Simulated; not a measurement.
A plane-wave DFT run (scalar-relativistic PAW potentials unless the input names others): input and command.

```yaml
crystal:
  lattice:
    - [0.0, 3.2356747695, 3.3357471851]
    - [3.3357471851, 0.0, 3.3357471851]
    - [3.3357471851, 3.2356747695, 0.0]
  atoms:
    - { symbol: Li, position: [0.25, 0.25, 0.25] }
    - { symbol: Li, position: [0.0, 0.0, 0.0] }
    - { symbol: Cd, position: [0.75, 0.75, 0.75] }
    - { symbol: Cd, position: [0.5, 0.5, 0.5] }
basis:
  ecutwfc: 500
kpoints:
  mp_grid: { grid: [1, 1, 1] }
hamiltonian:
  xc: r2scan
scf:
  occupations: { method: gaussian, width: 0.15 }
  max_iter: 50
output:
  forces: true
  eigenvalues: true
  stress: true
```

```bash
dft run input.yaml --threads 1 --pin off --max-ram 2560MiB --backend cpu --events-out ev --progress --plain --runs-dir out
```

Abridged log:
```
Basis set: ecut = 500 eV, 1835 PW (Γ), exchange–correlation on 144×144×144 points (64 copies of the dense FFT grid, shifted against one another)
Bands: 28, of which v1, the nominal top of the filled ones, is band 23 counted from 1 (22 counted from 0)
Symmetry: 16 space group operations
k-points: 1
SCF iter   1: F=—  HF=-16931.126886 eV  |F-HF|=—  |Δ(HF+E_count)|=         —  Δρ=2.47e-2  dr2=4.68e-1  dr2_τ=3.49e-2  ethr=1.77e-3  ⟨swp⟩=5.0  Hψ=94  notcnv=0
SCF iter   2: F=—  HF=-16931.686521 eV  |F-HF|=—  |Δ(HF+E_count)|=   5.60e-1  Δρ=3.40e-2  dr2=9.86e-1  dr2_τ=6.23e-3  ethr=1.02e-3  ⟨swp⟩=2.0  Hψ=44  notcnv=0
SCF iter   3: F=—  HF=-16931.763323 eV  |F-HF|=—  |Δ(HF+E_count)|=   7.68e-2  Δρ=2.87e-2  dr2=6.87e-1  dr2_τ=3.59e-3  ethr=1.02e-3  ⟨swp⟩=1.0  Hψ=28  notcnv=0
SCF iter   4: F=—  HF=-16931.738603 eV  |F-HF|=—  |Δ(HF+E_count)|=   2.47e-2  Δρ=2.36e-2  dr2=4.71e-1  dr2_τ=2.39e-3  ethr=1.02e-3  ⟨swp⟩=2.0  Hψ=29  notcnv=0
SCF iter   5: F=—  HF=-16931.733108 eV  |F-HF|=—  |Δ(HF+E_count)|=   5.50e-3  Δρ=1.06e-2  dr2=9.26e-2  dr2_τ=1.07e-3  ethr=1.02e-3  ⟨swp⟩=2.0  Hψ=35  notcnv=0
SCF iter   6: F=—  HF=-16931.738527 eV  |F-HF|=—  |Δ(HF+E_count)|=   5.42e-3  Δρ=8.06e-3  dr2=4.76e-2  dr2_τ=6.50e-4  ethr=2.01e-4  ⟨swp⟩=2.0  Hψ=35  notcnv=0
SCF iter   7: F=—  HF=-16931.726133 eV  |F-HF|=—  |Δ(HF+E_count)|=   1.24e-2  Δρ=8.54e-3  dr2=5.45e-2  dr2_τ=8.93e-4  ethr=1.04e-4  ⟨swp⟩=3.0  Hψ=46  notcnv=0
SCF iter   8: F=—  HF=-16931.756603 eV  |F-HF|=—  |Δ(HF+E_count)|=   3.05e-2  Δρ=5.82e-3  dr2=2.72e-2  dr2_τ=2.07e-4  ethr=1.04e-4  ⟨swp⟩=2.0  Hψ=36  notcnv=0
   ...
SCF iter  30: F=-16931.813268 eV  HF=-16931.793958 eV  |F-HF|=1.93e-2  |Δ(HF+E_count)|=   3.50e-2  Δρ=6.87e-3  dr2=3.88e-2  dr2_τ=4.55e-4  ethr=5.92e-5  ⟨swp⟩=2.0  Hψ=48  notcnv=0
SCF iter  31: F=-16931.775310 eV  HF=-16931.761627 eV  |F-HF|=1.37e-2  |Δ(HF+E_count)|=   3.23e-2  Δρ=6.00e-3  dr2=2.97e-2  dr2_τ=3.42e-4  ethr=5.92e-5  ⟨swp⟩=2.0  Hψ=49  notcnv=0
Mixer restart at iter 31: flushing history
SCF iter  32: F=-16931.861560 eV  HF=-16931.828511 eV  |F-HF|=3.30e-2  |Δ(HF+E_count)|=   1.38e-4  Δρ=9.93e-3  dr2=8.40e-2  dr2_τ=9.00e-4  ethr=2.17e-6  ⟨swp⟩=3.0  Hψ=171  notcnv=0
Mixer restart at iter 32: flushing history
iteration 32: the SCF's residuals had fallen too slowly under its mixing. It goes on by minimising its free energy, and can end on another state than longer mixing would; under `scf.algorithm: density_mixing` no SCF does so, but by `scf.convergence.dm_fallback`
SCF iter  33: F=—  HF=-16932.073763 eV  |F-HF|=—  |Δ(HF+E_count)|=   2.45e-1  Δρ=6.58e-3  dr2=6.48e-2  dr2_τ=1.28e-3  ethr=2.17e-6  ⟨swp⟩=3.0  Hψ=204  notcnv=0
SCF iter  34: F=—  HF=-16932.061074 eV  |F-HF|=—  |Δ(HF+E_count)|=   1.27e-2  Δρ=1.42e-3  dr2=2.33e-3  dr2_τ=3.07e-5  ethr=2.17e-6  ⟨swp⟩=3.0  Hψ=140  notcnv=0
SCF iter  35: F=—  HF=-16932.060618 eV  |F-HF|=—  |Δ(HF+E_count)|=   4.56e-4  Δρ=1.10e-4  dr2=8.65e-6  dr2_τ=4.41e-7  ethr=2.17e-6  ⟨swp⟩=3.0  Hψ=144  notcnv=0
SCF iter  36: F=-16932.060623 eV  HF=-16932.060623 eV  |F-HF|=3.45e-8  |Δ(HF+E_count)|=   5.11e-6  Δρ=1.12e-5  dr2=6.23e-8  dr2_τ=7.57e-9  ethr=2.17e-10  ⟨swp⟩=3.0  Hψ=100  notcnv=0
SCF iter  37: F=-16932.060623 eV  HF=-16932.060623 eV  |F-HF|=3.47e-8  |Δ(HF+E_count)|=  2.55e-11  Δρ=1.13e-5  dr2=6.25e-8  dr2_τ=7.57e-9  ethr=1.35e-10  ⟨swp⟩=3.0  Hψ=106  notcnv=0
SCF 1 converged in 37 iterations: F = -16932.060623 eV  dr2 = 6.25e-8
SCF converged after 37 iterations
Free energy (F): -16932.060623 eV
Harris-Foulkes:  -16932.060623 eV  (|F-HF|=3.47e-8)
Internal energy: -16932.035908 eV  (E = F + TS)
E sigma→0 (E₀):  -16932.048265 eV
Entropy (-TS):   -0.024715 eV (-6.179 meV/atom)
Fermi energy:    13.077146 eV
--- Forces (eV/Å), atoms counted from 1 ---
  atom   1  Li     0.00000000     0.00000000     0.00000000
  atom   2  Li     0.00000000     0.00000000     0.00000000
  atom   3  Cd     0.00000000     0.00000000     0.00000000
  atom   4  Cd     0.00000000     0.00000000     0.00000000
--- Stress (GPa, compression-positive) ---
       33.723623       0.000000       0.000000
        0.000000      -0.068498       0.000000
        0.000000       0.000000      33.723623
  P = ⅓ Tr σ = 22.4596 GPa (224.596 kbar)
```

**Question.** What is wrong with this input?

**Answer.** The fault is one k-point for a small cell (kpoints.mp_grid.grid: [12, 12, 12] → [1, 1, 1], the first being the value of the sound run). Setting it back cures it. The run converged all the same, with an energy at zero smearing 3.9 eV/atom above the reference's, pressure 22.46 GPa, largest force 0.000 eV/Å, gap on the mesh 0.46 eV, so convergence alone doesn't show that an input is right. A reference run from the same start on usual settings converged with pressure 1.26 GPa, largest force 0.000 eV/Å, no gap on the mesh.

Time: 10 s on 1 thread of Arm Neoverse V2, with other jobs on the host, peak memory 0.46 GiB.